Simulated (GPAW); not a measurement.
Runs of GPAW 26.7.0 on Cl. It takes space group Cmce (No. 64, orthorhombic). The conventional cell has a = 6.290 Å, b = 4.500 Å, c = 8.210 Å, α = 90.00°, β = 90.00°, γ = 90.00°. Cl (site symmetry m) is surrounded by 1 Cl at 2.02 Å. 

```csv
task,level,potentials or basis,cell,k mesh,band path,band points,optimizer,fmax,max steps,gap on the mesh (eV),pressure (GPa),largest force (eV/Å)
single point,PBEsol,"PAW data sets generated in the run's folder for this functional, pw",as given,7 × 7 × 4,-,-,-,-,-,(a),-0.9,0.12
band structure,PBE,"PAW data sets generated in the run's folder for this functional, pw",as given,5 × 5 × 3,"GXSRAZGYX1A1TY,ZT",80,-,-,-,2.49,0.7,0.14
band structure,PBE,"GPAW PAW data sets (gpaw-data 1.2.1), pw",as given,5 × 5 × 3,"GXSRAZGYX1A1TY,ZT",60,-,-,-,2.49,0.7,0.14
band structure,TASK,"GPAW PAW data sets (gpaw-data 1.2.1), pw",as given,5 × 5 × 3,"GXSRAZGYX1A1TY,ZT",80,-,-,-,3.26,5.2,0.34
relaxation of cell and atoms,LDA,"the program's PAW data sets (release 1.2.1) made for this functional, pw",relaxed,5 × 5 × 3,-,-,FIRE,0.01 eV/Å,100,(b),0.0,-
```

Alike in all rows: no spin polarisation; cutoff (eV) 600; smearing fermi-dirac 0.05 eV.

Task: Estimate the missing entries.

Result: (a) 2.43; (b) 1.79.

Caveats: an odd mesh through Γ misses points on the zone boundary, where band edges often lie (some runs); the PAW data sets were made with another functional, which shifts forces and pressure a little (some runs); the real-space grid changes only in steps as the cell moves (some runs).

Not every run made on this cell is shown here.

Wall-clock times with 4 atoms in the input, where recorded: PBEsol single point, 1.7 min; PBE band structure (2 runs), 90 s to 2.2 min each; TASK band structure, 7.6 min. They ran on one thread of various Arm Neoverse and Intel Xeon processors. Each time covers all that its run computed. The hosts were shared, so the times are rough.
